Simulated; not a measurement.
**Calculated 17O NMR of the central transition for CdSeO3**

Cell: a Materials Project structure (computed, not necessarily an observed phase).

Space group P2_1/c (No. 14); a = 5.7601, b = 12.9340, c = 8.6620 Å, β = 101.45°.

| site | Wyckoff | site symmetry | x | y | z |
| --- | --- | --- | --- | --- | --- |
| Cd1 | 4e | 1 | 0.6218 | 0.7551 | 0.1485 |
| Cd2 | 4e | 1 | 0.1836 | 0.5770 | 0.8885 |
| Se9 | 4e | 1 | 0.4168 | 0.9746 | 0.7675 |
| Se10 | 4e | 1 | 0.9723 | 0.3315 | 0.5192 |
| O17 | 4e | 1 | 0.0323 | 0.3500 | 0.3358 |
| O18 | 4e | 1 | 0.7586 | 0.2373 | 0.4952 |
| O19 | 4e | 1 | 0.1588 | 0.9810 | 0.6332 |
| O22 | 4e | 1 | 0.5384 | 0.4046 | 0.2747 |
| O24 | 4e | 1 | 0.5975 | 0.5783 | 0.1525 |
| O26 | 4e | 1 | 0.7742 | 0.7620 | 0.9144 |

One atom of each set is listed.

All values are calculated (DFT, PBE, plane waves and PAW, scalar-relativistic, 420 eV cutoff, Γ-centred 4×2×3 k-points, Fermi–Dirac smearing 0.02 eV), not measured.

17O has I = 5/2 and Q = -25.58 mb (Pyykkö 2018); at 23.5 T its Larmor frequency is ν₀ = 135.7 MHz. Only the quadrupole interaction is simulated: positions count from each site's isotropic chemical shift, and J coupling is left out, as are shift anisotropy and dipolar coupling, which fast spinning averages.

Task: Simulate the second-order pattern (fast magic-angle spinning, Gaussian broadening 0.2 kHz) of site O26 (1 Se at 1.71 Å; also 2 Cd at 2.31–2.37 Å).

Result: The calculation gives C_Q = -8.19 MHz and η = 0.47, so ν_Q = 1.23 MHz and the centre of gravity lies at -23.5 ppm (-3.18 kHz).

| offset (kHz) | height |
| --- | --- |
| -8.067 | 0 |
| -7.802 | 1 |
| -7.537 | 8 |
| -7.271 | 9 |
| -7.006 | 9 |
| -6.741 | 9 |
| -6.475 | 9 |
| -6.210 | 10 |
| -5.945 | 22 |
| -5.680 | 31 |
| -5.414 | 33 |
| -5.149 | 36 |
| -4.884 | 41 |
| -4.619 | 48 |
| -4.353 | 79 |
| -4.088 | 100 |
| -3.823 | 75 |
| -3.557 | 69 |
| -3.292 | 67 |
| -3.027 | 68 |
| -2.762 | 72 |
| -2.496 | 86 |
| -2.231 | 98 |
| -1.966 | 74 |
| -1.701 | 62 |
| -1.435 | 56 |
| -1.170 | 51 |
| -0.905 | 47 |
| -0.640 | 44 |
| -0.374 | 31 |
| -0.109 | 2 |
| 0.156 | 0 |

At O26 V_zz points along its bond to Se (within 7°).

The largest force is 0.5 eV/Å, so the atoms aren't at the calculated equilibrium and relaxing them would move these values. Without spin–orbit coupling (the program notes it for Cd) the gradients can shift by some per cent, and by up to a factor of two, as the program warns.

The run took 4.8 min of wall time (4.8 min of CPU time) and 2 GiB at its peak, on 1 thread of Arm Neoverse V2 (aarch64; 8 cores open to the job, memory cap 3.0 GiB, no GPU), a shared host with a load of 0.4 a core.
